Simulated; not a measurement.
A run on Mn3Al that went wrong

Someone meant to compute Mn3Al with PBE, plane waves and PAW and wrote this input.

```yaml
crystal:
  lattice:
    - [0.0, 2.858028, 2.858028]
    - [2.858028, 0.0, 2.858028]
    - [2.858028, 2.858028, 0.0]
  atoms:
    - { symbol: Mn, position: [0.75, 0.75, 0.75], spin: 1.12 }
    - { symbol: Mn, position: [0.25, 0.25, 0.25], spin: 1.12 }
    - { symbol: Mn, position: [0.0, 0.0, 0.0], spin: 0.95 }
    - { symbol: Al, position: [0.5, 0.5, 0.5] }
basis:
  ecutwfc: 420
kpoints:
  mp_grid: { grid: [12, 12, 12] }
hamiltonian:
  xc: hse
scf:
  occupations: { method: gaussian, width: 0.1 }
output:
  forces: true
  stress: true
  eigenvalues: true
  populations: true
magnetization:
  spin_polarized: true
```

Command:

```bash
dft run input.yaml --threads 1 --pin off --max-ram 2560MiB --backend cpu --events-out ev --progress --plain --runs-dir out
```

The program printed:

```text
Error: YAML parse error: error: line 16 column 7: hamiltonian.xc: unknown variant `hse`, expected one of `lda`, `lda-pw`, `pw92`, `pbe`, `pbesol`, `rpbe`, `revpbe`, `blyp`, `pbe0`, `revpbe0`, `b3lyp`, `b3lyp5`, `hse06`, `wpbeh`, `hiss`, `lc_wpbe`, `cam_b3lyp`, `hf`, `r2scan`, `r2scanh`, `r2scan0`, `r2scan50`
  --> <input>:16:7
   |
14 |   mp_grid: { grid: [12, 12, 12] }
15 | hamiltonian:
16 |   xc: hse
   |       ^ hamiltonian.xc: unknown variant `hse`, expected one of `lda`, `lda-pw`, `pw92`, `pbe`, `pbesol`, `rpbe`, `revpbe`, `blyp`, `pbe0`, `revpbe0`, `b3lyp`, `b3lyp5`, `hse06`, `wpbeh`, `hiss`, `lc_wpbe`, `cam_b3lyp`, `hf`, `r2scan`, `r2scanh`, `r2scan0`, `r2scan50`
17 | scf:
18 |   occupations: { method: gaussian, width: 0.1 }
   |
```

**Question.** What is the cause?
A. A functional's name that the program doesn't know
B. A relaxation cut at too few steps
C. An unconverged density accepted at the iteration limit
D. One k-point for a metal
E. Starting moments without spin polarisation

**Answer.** A. The name isn't in the program's list. The cure is a listed name.

Fix (which also takes the starting moments of the reference run):

```diff
 crystal:
   atoms:
-    - { symbol: Mn, position: [0.75, 0.75, 0.75], spin: 1.12 }
-    - { symbol: Mn, position: [0.25, 0.25, 0.25], spin: 1.12 }
-    - { symbol: Mn, position: [0.0, 0.0, 0.0], spin: 0.95 }
+    - { symbol: Mn, position: [0.75, 0.75, 0.75], spin: 1.22 }
+    - { symbol: Mn, position: [0.25, 0.25, 0.25], spin: 1.22 }
+    - { symbol: Mn, position: [0.0, 0.0, 0.0], spin: 1.05 }
 hamiltonian:
-  xc: hse
+  xc: pbe
```

The mended run converges, with a pressure of -0.51 GPa, no gap.

The mended run took 9.5 s on 1 thread of AMD EPYC 9R45 96-Core Processor (Zen 5) (shared host), peak memory 0.54 GiB.